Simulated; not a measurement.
## TiB2: stiffness from a series of strains

```xyz
3
Lattice="3.0292 0.0000 0.0000 -1.5146 2.6234 0.0000 0.0000 0.0000 3.2284" Properties=species:S:1:pos:R:3 pbc="T T T"
Ti    0.0000    0.0000    0.0000
B     0.0000    1.7489    1.6142
B     1.5146    0.8745    1.6142
```

Atoms are numbered in the order listed.

The cell is COD entry 2002799, as deposited and not checked against the literature; nothing was relaxed.

Method: DFT, PBE, all-electron LAPW, scalar-relativistic.

Numerical set-up: a Γ-centred 15×15×13 k mesh, Fermi–Dirac smearing of 0.08 eV, basis error target 1 meV/atom, no spin polarisation.

The strain is applied along the Cartesian axes of the cell as listed (the other components stay zero). Fractional coordinates are held (clamped ions).

σ is the change of stress from the unstrained cell, whose pressure is 0.26 GPa (positive in compression); in σ tension is positive, so slopes are stress–strain coefficients at that pressure. In a metal the k mesh adds noise.

Only quantities that a quadratic follows smoothly over the whole series are listed; rougher ones are left out.

```tsv
εzz	σzz (GPa)	σxx (GPa)
-0.0300	-14.67	-3.47
-0.0100	-4.63	-1.07
0.0000	0.00	0.00
0.0100	4.40	0.99
0.0200	8.57	1.89
0.0300	12.52	2.72
```

Question: Fit the series and read off the stiffness at zero strain.

Answer: Least-squares fits y = p0 + p1 x + p2 x² to the rows give σzz (GPa): p1 = 453, p2 = -1200; σxx (GPa): p1 = 103, p2 = -420. So C33 = 453 GPa and C13 = 103 GPa, for these axes.

Question: One run, at εzz = -0.0200, is withheld. Predict its row.

Answer: The fits give -9.54, -2.23; the run gave -9.52, -2.23.

Run times: 7 timed runs behind this (inputs of 3 atoms) took 17 to 32 s of wall time each (median 31 s), on one thread of Arm Neoverse V1 (where recorded). Launch command of the longest: `dft run input.yaml --threads 1 --pin off --max-ram 6144MiB --backend cpu --events-out ev --progress --plain --runs-dir out`. Some hosts were shared, and the program was a development build.
